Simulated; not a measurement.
# Deforming ZnO

```
Zn O
1.0
     3.24940    0.00000    0.00000
    -1.62470    2.81406    0.00000
     0.00000    0.00000    5.20380
Zn O
2 2
Direct
  0.33333 0.66667 0.00000
  0.66667 0.33333 0.50000
  0.33333 0.66667 0.38210
  0.66667 0.33333 0.88210
```

Atom numbers follow the list: Zn1, Zn2, O3, O4.

The cell is a measured one (Crystallography Open Database entry 9004178); the temperature and pressure of the measurement aren't taken into account, and nothing was relaxed.

Computed with DFT, PBE, all-electron PAW with datasets made for the crystal, scalar-relativistic.

Settings: a Γ-centred 11×11×6 k mesh, Fermi–Dirac smearing of 0.02 eV, cutoff 460 eV (chosen by the program for this cell), no spin polarisation.

The unchanged cell is at 4.85 GPa.

Semilocal functionals give too small gaps.

x, y and z are the Cartesian axes of the cell as listed; fractional coordinates follow a strain, and an engineering shear is twice the off-diagonal strain component.

Vzz stands for the principal value of largest size of the field-gradient tensor, whatever its axis.

One change gave: energy change +7 meV/atom; stress change (xx, yy, zz, yz, xz, xy) 0.25, 0.19, 0.11, -1.56, -1.57, -2.64 GPa, compression positive; change of the force on O4 (0.354, 0.110, -0.025) eV/Å; Vzz in 10²¹ V/m²: Zn1 0.75 → -1.72 (η = 0.52), Zn2 0.75 → -1.34 (η = 0.54), O3 -0.32 → 0.94 (η = 0.48), O4 -0.32 → 0.63 (η = 0.69); gap on the k mesh 0.82 → 0.77 eV. Which change was it?
A. equal xy, yz and zx engineering shear strains of -1 %
B. equal xy, yz and zx engineering shear strains of +2 %
C. equal xy, yz and zx engineering shear strains of -3 %
D. equal xy, yz and zx engineering shear strains of +1 %
E. equal xy, yz and zx engineering shear strains of -2 %
F. equal xy, yz and zx engineering shear strains of +3 %

F. For equal xy, yz and zx engineering shear strains of -2 %: energy change +3 meV/atom; stress change (xx, yy, zz, yz, xz, xy) 0.12, 0.08, 0.05, 1.07, 1.07, 1.79 GPa, compression positive; change of the force on O4 (-0.272, -0.101, -0.011) eV/Å; Vzz in 10²¹ V/m²: Zn1 0.75 → -1.29 (η = 0.45), Zn2 0.75 → 1.03 (η = 0.63), O3 -0.32 → -0.67 (η = 0.32), O4 -0.32 → -0.51 (η = 0.39); gap on the k mesh 0.82 → 0.78 eV. For equal xy, yz and zx engineering shear strains of +1 %: energy change under 1 meV/atom; stress change (xx, yy, zz, yz, xz, xy) 0.03, 0.02, 0.01, -0.53, -0.53, -0.88 GPa, compression positive; change of the force on O4 (0.124, 0.042, -0.003) eV/Å; Vzz in 10²¹ V/m²: Zn1 0.75 → -0.81 (η = 0.96), Zn2 0.75 → 0.80 (η = 0.63), O3 -0.32 → -0.40 (η = 0.87), O4 -0.32 → -0.36 (η = 0.61); gap on the k mesh 0.82 → 0.81 eV. For equal xy, yz and zx engineering shear strains of -3 %: energy change +7 meV/atom; stress change (xx, yy, zz, yz, xz, xy) 0.28, 0.19, 0.12, 1.61, 1.61, 2.70 GPa, compression positive; change of the force on O4 (-0.421, -0.160, -0.026) eV/Å; Vzz in 10²¹ V/m²: Zn1 0.75 → -1.78 (η = 0.39), Zn2 0.75 → 1.33 (η = 0.61), O3 -0.32 → -0.94 (η = 0.24), O4 -0.32 → -0.68 (η = 0.33); gap on the k mesh 0.82 → 0.75 eV. For equal xy, yz and zx engineering shear strains of -1 %: energy change under 1 meV/atom; stress change (xx, yy, zz, yz, xz, xy) 0.03, 0.02, 0.01, 0.53, 0.53, 0.89 GPa, compression positive; change of the force on O4 (-0.132, -0.048, -0.003) eV/Å; Vzz in 10²¹ V/m²: Zn1 0.75 → -0.82 (η = 0.93), Zn2 0.75 → 0.82 (η = 0.48), O3 -0.32 → -0.43 (η = 0.39), O4 -0.32 → -0.37 (η = 0.37); gap on the k mesh 0.82 → 0.80 eV. For equal xy, yz and zx engineering shear strains of +2 %: energy change +3 meV/atom; stress change (xx, yy, zz, yz, xz, xy) 0.11, 0.09, 0.05, -1.05, -1.05, -1.76 GPa, compression positive; change of the force on O4 (0.242, 0.079, -0.011) eV/Å; Vzz in 10²¹ V/m²: Zn1 0.75 → -1.27 (η = 0.55), Zn2 0.75 → -0.98 (η = 0.84), O3 -0.32 → 0.65 (η = 0.66), O4 -0.32 → 0.45 (η = 0.93); gap on the k mesh 0.82 → 0.79 eV.

Time and hardware: 7 timed runs behind this (inputs of 4 atoms) took 43 s to 4.2 min of wall time each (median 3.8 min), on one thread of Arm Neoverse V1 or Intel Xeon Platinum 8488C (Sapphire Rapids). Launch command: `dft run input.yaml --threads 1 --pin off --max-ram 4096MiB --backend cpu --events-out ev --progress --plain --runs-dir out`. The hosts were shared with other jobs. The program was a development build.
